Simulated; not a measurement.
**GaN with Sn replacing Ga — gradients around a point defect**

Defect: Sn replacing Ga, cell charge +1, 48 atoms; a supercell of GaN (wurtzite type, P6_3mc) built from an entry of the Crystallography Open Database (COD), with the ions relaxed around the defect (PBE).

```xyz
48
Lattice="6.3600 0.0000 0.0000 -4.7700 8.2619 0.0000 0.0000 0.0000 10.3320" Properties=species:S:1:pos:R:3 pbc="T T T"
Sn   -0.0003    1.8397    0.0116
Ga   -0.0004    1.8374    5.1930
Ga   -1.6166    4.6147    0.0282
Ga   -1.5990    4.5942    5.1846
Ga   -3.1641    7.3111    0.0295
Ga   -3.1794    7.3334    5.1836
Ga    3.1800    1.8464    0.0356
Ga    3.1803    1.8470    5.1853
Ga    1.6165    4.6296    0.0268
Ga    1.5990    4.5972    5.1869
Ga   -0.0152    7.2984    0.0293
Ga   -0.0006    7.3304    5.1851
Ga    1.6158    0.8983    2.6476
Ga    1.6072    0.9047    7.7106
Ga    0.0014    3.7103    2.6463
Ga    0.0006    3.6996    7.7130
Ga   -1.5913    6.4221    2.6099
Ga   -1.5927    6.4211    7.7566
Ga    4.7441    0.8965    2.6470
Ga    4.7527    0.9023    7.7119
Ga    3.1787    3.6751    2.6108
Ga    3.1793    3.6744    7.7646
Ga    1.5913    6.4283    2.6097
Ga    1.5926    6.4302    7.7616
N    -0.0001    1.8379    2.0614
N    -0.0005    1.8377    7.1592
N    -1.5892    4.5853    1.9669
N    -1.6002    4.5916    7.1283
N    -3.1796    7.3467    1.9681
N    -3.1786    7.3355    7.1267
N     3.1801    1.8340    1.9723
N     3.1804    1.8462    7.1268
N     1.5893    4.5898    1.9659
N     1.6001    4.5976    7.1321
N    -0.0003    7.3443    1.9680
N    -0.0014    7.3310    7.1293
N     1.5916    0.9163    4.5746
N     1.6601    0.8715    9.6755
N     0.0009    3.6764    4.5757
N     0.0023    3.7669    9.6787
N    -1.5905    6.4245    4.5471
N    -1.5949    6.4178    9.7052
N     4.7683    0.9143    4.5749
N     4.7000    0.8657    9.6776
N     3.1791    3.6735    4.5473
N     3.1774    3.6658    9.7189
N     1.5905    6.4267    4.5476
N     1.5952    6.4458    9.7127
```

Atoms are numbered from 1 in the order listed; like atoms form one site, named after its first atom.

The defect sits at fractional position (0.1670, 0.2227, 0.0011).

Computed with an electronic-structure code: DFT, PBE, plane waves and PAW (field gradients read without the response of the frozen cores, which leaves them typically 4 to 6 % off), scalar-relativistic, 420 eV cutoff, Γ-centred 4×3×3 k-points, Fermi–Dirac smearing 0.01 eV, cell charge +1.

C_Q = eQV_zz/h, which is 24.18 MHz for Q = 1 b and V_zz = 10²¹ V/m²; η = (V_xx − V_yy)/V_zz.

Moments used: Q(14N) = 20.44 mb; Q(69Ga) = 171.0 mb. A dash for C_Q marks nuclei without such a moment.

Question: List the sites by distance from the defect with their parameters.

Answer: The run is not spin-polarised.

| site | atoms alike | distance (Å) | V_zz (10²¹ V/m²) | η | C_Q (MHz) |
| --- | --- | --- | --- | --- | --- |
| Sn | 1 | 0.00 | 1.56 | 0.14 | – |
| N38 | 1 | 2.03 | 1.69 | 0.11 | 0.834 |
| N44 | 1 | 2.04 | 1.71 | 0.14 | 0.845 |
| N40 | 1 | 2.04 | 1.81 | 0.15 | 0.894 |
| N25 | 1 | 2.05 | 1.86 | 0.03 | 0.918 |
| Ga7 | 1 | 3.18 | 1.58 | 0.22 | 6.52 |
| Ga6 | 1 | 6.07 | 0.56 | 0.63 | 2.32 |
| N41 | 1 | 6.64 | 0.11 | 0.55 | 0.053 |

The nearest sites are listed, then the nearest (where missing) and the farthest of each element: 8 of 48 sites, with |V_zz| up to 3.45 on the others.

In the pure host the sites of Ga and N aren't cubic and carry a gradient already, which isn't given here, so their values aren't the defect's effect alone.

The impurity has 4 N at 2.03–2.05 Å; also 1 N at 3.18 Å.

The defect repeats with the cell of 48 atoms, so it feels its images. Ga7, Ga6 and N41 lie about as near to a second image as to the first, so V_zz and η there (zeros too) aren't those beside a lone defect. The shape of the repeated cell lowers the symmetry of the defect's site from 3m to 1, so η and the spread among like neighbours partly reflect the cell. A uniform background compensates the cell's charge. Without spin–orbit coupling (the program notes it for Sn) the gradients can shift by some per cent, and by up to a factor of two, as the program warns. The cell keeps the host's lattice, and with the defect in it the PBE pressure is 11 GPa (in a charged cell this depends on the convention for the mean potential).

The run behind this (48 atoms in its input) took 2.3 min of wall time on 4 threads of AMD EPYC 9R45 (Zen 5), with a peak memory of 4.8 GiB. Launch command: `dft run input.yaml --threads 4 --pin off --max-ram 8192MiB --backend cpu --events-out ev --progress --plain --runs-dir out`. The machine was shared, and the program was a development build.
